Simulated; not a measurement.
TiSe2:

```
Se Ti
1.0
     3.53600    0.00000    0.00000
    -1.76800    3.06227    0.00000
     0.00000    0.00000    6.00400
Se Ti
2 1
Direct
  0.66667 0.33333 0.74480
  0.33333 0.66667 0.25520
  0.00000 0.00000 0.00000
```

Program: an electronic-structure code. Alike in all runs: potentials or basis built-in PAW; no spin polarisation; cell as given; k mesh 9 × 9 × 5; smearing fermi-dirac 0.05 eV.

**Question.** Order these runs on this cell by their band gap on the k mesh, lowest first.
A. level r2SCAN; cutoff (eV) 500
B. level PBEsol+U; U Ti d U = 5.3 eV; cutoff (eV) 420; points for each segment of the path 14; hubbard projectors ortho-atomic (the default); double counting fll (the default)
C. level PBE+U; U Ti d U = 8 eV; cutoff (eV) 420; points for each segment of the path 14; hubbard projectors ortho-atomic (the default); double counting fll (the default)

**Answer.** A (metal), B (0.35 eV), C (1.04 eV).

Caveats: the k mesh misses the band edges, so the gap on the mesh is wider than the one along the path (some runs).

Time and hardware: 3 timed runs behind this (inputs of 3 atoms) took 5.7 to 10 s of wall time each, on 2 threads of Arm Neoverse V2. The hosts were shared with other jobs. The program was a development build.
